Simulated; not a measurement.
**Calculated ¹¹⁵In NMR of the central transition for In₂O₃**

Cell: a COD entry whose atoms were relaxed with PBE, the cell held.

Space group R-3c:H (No. 167); a = 5.4870, c = 14.5100 Å, γ = 120.00°.

| site | Wyckoff | site symmetry | x | y | z |
| --- | --- | --- | --- | --- | --- |
| In | 12c | 3. | 0.0000 | 0.0000 | 0.8579 |
| O | 18e | .2 | 0.9626 | 0.3333 | 0.0833 |

One atom of each set is listed; the run and its k-mesh use a cell of 10 atoms with edges of 5.78, 5.78, 5.78 Å.

Level of theory: DFT, PBE, plane waves and PAW, scalar-relativistic, 420 eV cutoff, Γ-centred 4×4×4 k-points, Fermi–Dirac smearing 0.02 eV.

¹¹⁵In has I = 9/2 and Q = 772.0 mb (Pyykkö 2018); at 7.05 T its Larmor frequency is ν₀ = 66.2 MHz (from the bare nuclear moment; shielding lowers the observed one by a per cent or two). Only the quadrupole interaction is simulated: positions count from each site's isotropic chemical shift, and shift anisotropy, dipolar and J coupling are left out.

Question: What does the ¹¹⁵In spectrum (static powder) show for each site?

Answer: 

| site | first shell | C_Q (MHz) | η | P_Q (MHz) | δ_QIS (ppm) | breadth (kHz) |
| --- | --- | --- | --- | --- | --- | --- |
| In | 6 O at 2.12–2.26 Å | 89.9 | 0.00 | 89.9 | -2563 | 883 |

δ_QIS = −(ν_Q²/30ν₀²)[I(I+1) − 3/4](1 + η²/3) × 10⁶ ppm with ν_Q = 3|C_Q|/[2I(2I−1)]; it falls as 1/B₀² in ppm, and the breadth as 1/B₀ in kHz.

An axis of threefold or higher order runs through In, so V_zz lies along it and η is zero.

At this cell the PBE pressure is 8 GPa, so with PBE the cell would grow if it were relaxed. Without spin–orbit coupling (the program notes it for In) the gradients can shift by some per cent, and by up to a factor of two, as the program warns.

The relaxation (3 steps) took 17 s of wall time (17 s of CPU time) and 0.46 GiB at its peak, on 1 thread of Arm Neoverse V2 (aarch64; 8 cores open to the job, memory cap 3.0 GiB, no GPU), a shared host with a load of 0.7 a core.
